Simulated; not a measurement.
Stress against strain in IrO2

```xyz
6
Lattice="4.4990 0.0000 0.0000 0.0000 4.4990 0.0000 0.0000 0.0000 3.1460" Properties=species:S:1:pos:R:3 pbc="T T T"
Ir    0.0000    0.0000    0.0000
Ir    2.2495    2.2495    1.5730
O     1.3992    1.3992    0.0000
O     0.8503    3.6487    1.5730
O     3.0998    3.0998    0.0000
O     3.6487    0.8503    1.5730
```

Atom numbers follow the list: Ir1, Ir2, O3, O4, O5, O6.

The geometry is COD entry 1538153, unchecked; take it as a test cell. It is an old determination, and later ones may differ.

No spin–orbit coupling, which matters for the heavy atoms here.

Computed with an electronic-structure code, DFT, PBEsol, all-electron LAPW, scalar-relativistic.

Sampling and basis: a Γ-centred 8×8×11 k mesh, Fermi–Dirac smearing of 0.05 eV, basis error target 0.5 meV/atom, no spin polarisation.

The strain is applied along the Cartesian axes of the cell as listed (γ is the engineering shear, twice εxy = εyz = εzx). Fractional coordinates are held (clamped ions).

σ is the change of stress from the unstrained cell, whose pressure is -1.84 GPa (positive in compression); in σ tension is positive, so slopes are stress–strain coefficients at that pressure. In a metal the k mesh adds noise.

Only quantities that a quadratic follows smoothly over the whole series are listed; rougher ones are left out.

```
      γ  σxy (GPa)  σyz (GPa)
-0.0300      -6.72      -5.54
-0.0200      -4.42      -3.65
-0.0100      -2.18      -1.80
 0.0000       0.00       0.00
 0.0100       2.13       1.75
 0.0300       6.25       5.09
```

Q: Fit the series and read off the stiffness at zero strain.

A: Least-squares fits y = p0 + p1 x + p2 x² to the rows give σxy (GPa): p1 = 216, p2 = -260; σyz (GPa): p1 = 177, p2 = -250.

Q: One run, at γ = 0.0200, is withheld. Predict its row.

A: The fits give 4.22, 3.44; the run gave 4.21, 3.44.

Time and hardware: 7 timed runs behind this (inputs of 6 atoms) took 4.4 to 5.6 min of wall time each (median 5.3 min), on 2 threads of various Arm Neoverse and Intel Xeon processors. Launch command: `dft run input.yaml --threads 2 --pin off --max-ram 8192MiB --backend cpu --events-out ev --progress --plain --runs-dir out`. The hosts were shared, and the program was a development build.
